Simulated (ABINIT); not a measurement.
Crystal: MgAu.

```
CELL_PARAMETERS angstrom
3.25900 0.00000 0.00000
0.00000 3.25900 0.00000
0.00000 0.00000 3.25900
ATOMIC_POSITIONS crystal
Au 0.00000 0.00000 0.00000
Mg 0.50000 0.50000 0.50000
```

Base run:

```yaml
Program: ABINIT 10.8.3 (patched build)
Functional: PBEsol
Potentials_or_basis: PseudoDojo NC SR PBEsol v0.4.1 standard
Cutoff: 1034 eV
k_mesh: 6 × 6 × 6
Occupations: fermi-dirac, width 0.05 eV
Spin: no spin polarisation
```

Its results: pressure -0.2 GPa.

Q: The run is repeated on the same cell with these changes: k mesh from 6 × 6 × 6 to 12 × 12 × 12, shifted; occupations from fermi-dirac, width 0.05 eV to methfessel-paxton, width 0.2 eV. What comes out?

A: Pressure -0.7 GPa.

Run times: of two timed runs behind this, the shorter took 63 s of wall time and the longer 11 min, on one thread of Intel Xeon at 2.5 GHz (Skylake/Cascade Lake). Shared hosts.
